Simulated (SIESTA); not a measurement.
Crystal: In2Se3.

```xyz
5
Lattice="3.9754 0.0000 0.0000 1.9861 3.4440 0.0000 0.0164 0.0283 9.8641" Properties=species:S:1:pos:R:3 pbc="T T T"
In    3.9765    2.2985    1.8705
In    2.0014    1.1738    7.9936
Se    3.9893    2.3226    6.6715
Se    1.9886    1.1498    3.1926
Se    0.0000    0.0000    0.0000
```

The cell comes from a database or a generator and needn't be the stable form of this composition.

| Item | Value |
| --- | --- |
| Program | SIESTA 5.4.2 |
| Task | single point |
| Functional | PBEsol |
| Potentials or basis | PseudoDojo 0.4 standard (PBEsol files) |
| Basis | DZP (energy shift 0.003 Ry; two zetas on semicore shells) |
| Grid cutoff | 500 Ry |
| Energy shift | 0.003 Ry |
| k mesh | 8 × 8 × 3 |
| Occupations | fermi-dirac, width 0.05 eV |
| Spin | no spin polarisation |

On this cell: pressure -0.1 GPa; largest force 0.212 eV/Å; band gap on the k mesh 0.20 eV, indirect (least direct gap 0.61 eV).

The same run follows on a disturbed copy (atoms moved at random, drawn with an rms of 0.05 Å):

```
In Se
1.0
     3.97541    0.00000    0.00000
     1.98610    3.44403    0.00000
     0.01644    0.02833    9.86408
In Se
2 3
Direct
  0.67465 0.65325 0.19312
  0.33610 0.33264 0.81564
  0.67942 0.67151 0.67477
  0.33068 0.33284 0.32252
  0.01350 0.98423 0.00166
```

What changes?

The energy moves by +6.0 meV/atom; pressure -0.1 GPa; largest force 0.584 eV/Å; band gap on the k mesh 0.16 eV, indirect (least direct gap 0.55 eV).

Forces in eV/Å, atoms in the order of the input:
```
In  -0.096  0.292 -0.439
In   0.178  0.053 -0.299
Se  -0.198 -0.051  0.178
Se   0.092 -0.262  0.514
Se   0.027 -0.032  0.047
```

Stress tensor (GPa, compression positive):
```
 0.12 -0.20  0.52
-0.20 -0.34 -0.24
 0.52 -0.24 -0.02
```

Caveats: spin-orbit coupling is left out, which moves the levels of the heavy elements; an odd mesh through Γ misses points on the zone boundary, where band edges often lie; the basis of atomic orbitals isn't converged, which shifts pressures, moduli and gaps.

Time and hardware: two timed runs behind this (PBEsol single point; inputs of 5 atoms) took 94 s of wall time each, on one thread of Arm Neoverse V1. Launch command of the longer: `siesta In2Se3.fdf > In2Se3.out 2>&1`. The hosts were shared with other jobs, which can slow a run.
